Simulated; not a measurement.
# Defect calculation, host SiO$_{2}$

Level of theory: DFT PBE, scalar-relativistic, plane waves, PAW. (420 eV cutoff, 2×2×2 k-mesh, shifted by half a step, Gaussian smearing of 0.01 eV, collinear spin in charge +1, +3 alone)

Host crystal, relaxed:

```yaml
crystal:
  lattice:
    - [5.01843, 0.00000, 0.00000]
    - [-2.50922, 4.34609, 0.00000]
    - [0.00000, 0.00000, 5.50950]
  atoms:
    - { symbol: Si, position: [0.00000, 0.47642, 0.33333] }
    - { symbol: Si, position: [0.52358, 0.52358, 0.00000] }
    - { symbol: Si, position: [0.47642, 0.00000, 0.66667] }
    - { symbol: O, position: [0.15837, 0.74396, 0.53898] }
    - { symbol: O, position: [0.58559, 0.84163, 0.87232] }
    - { symbol: O, position: [0.25604, 0.41441, 0.20565] }
    - { symbol: O, position: [0.41441, 0.25604, 0.79435] }
    - { symbol: O, position: [0.84163, 0.58559, 0.12768] }
    - { symbol: O, position: [0.74396, 0.15837, 0.46102] }
```

Supercell of 27 atoms, rows in host cell vectors: 0 1 -1; 1 0 -1; -1 -1 -1. Atoms relax at the host's cell from a start displaced at random by 0.06 Å near the defect, so other minima may exist. The cell is small, so energies carry finite-size errors of tenths of an eV. The host's Kohn–Sham gap is 5.68 eV. Atoms are taken from and returned to the elements' standard states. Charged cells are corrected for image charges with the computed static dielectric tensor (mean 4.6) and aligned with the host's potential at far atoms (alignment terms reach 1.63 eV; the program doubts the alignment in some charges, where it is up to 1.63 eV). No band-filling term is added, and the Fermi level counts from the host's valence band top.

The defect is an interstitial at (0.000, 0.333, 0.833) of the host cell.

| charge | E_f at the valence band top (eV) | over the neutral state (eV) | moment (μB) | largest move (Å) | atoms near the site |
| --- | --- | --- | --- | --- | --- |
| +3 | 4.09 | -3.94 | 1.00 | 1.47 | 1 O at 1.18 Å, 1 O at 2.40 Å, 1 O at 2.56 Å, 1 O at 2.63 Å, 1 Si at 2.72 Å, 1 Si at 2.75 Å, 1 O at 2.84 Å, 1 Si at 2.94 Å |
| +2 | 2.91 | -5.12 | 0.00 | 1.46 | 1 O at 1.18 Å |
| +1 | 5.25 | -2.78 | 1.00 | 0.75 | 1 O at 1.33 Å |
| 0 | 8.03 | 0.00 | 0.00 | 0.57 | 1 O at 1.46 Å |

Among the charges computed the stable one is +2 at the valence band top, changing to +1 at 2.34 eV, changing to 0 at 2.78 eV. In charge +3 the extra carrier would gain by moving to a band edge of the host, so it isn't bound in the gap. Other sites of the defect weren't tried.

Problem. Which element is it? Judge by the nearest distance in charge 0 and covalent radii.
A. Li
B. C
C. Te
D. Mo
E. Ir

Solution. B. The nearest neighbour is O at 1.46 Å, and the summed covalent radii with O are 1.42 Å for C, 2.07 Å for Ir, 1.94 Å for Li, 2.20 Å for Mo, 2.04 Å for Te, so C fits best. Bonds can miss such sums by a tenth of an ångström or more.

Time and hardware: 8 of the runs behind this (inputs of 2 to 28 atoms) needed 1.4 s to 3.3 min of wall time each (median 84 s), on 1 to 4 threads of Arm Neoverse V1 (where recorded). Of these: PBE single point (27 atoms), 2.4 s on 4 threads; PBE relaxation (4 runs, 28 atoms), 2.2 to 3.3 min each on 4 threads. Launch command of the longest: `dft run input.yaml --threads 4 --pin off --max-ram 10240MiB --backend cpu --events-out ev --progress --plain --runs-dir out`. This isn't a like-for-like benchmark. Some machines were shared, so the times are rough. The program was a development build.
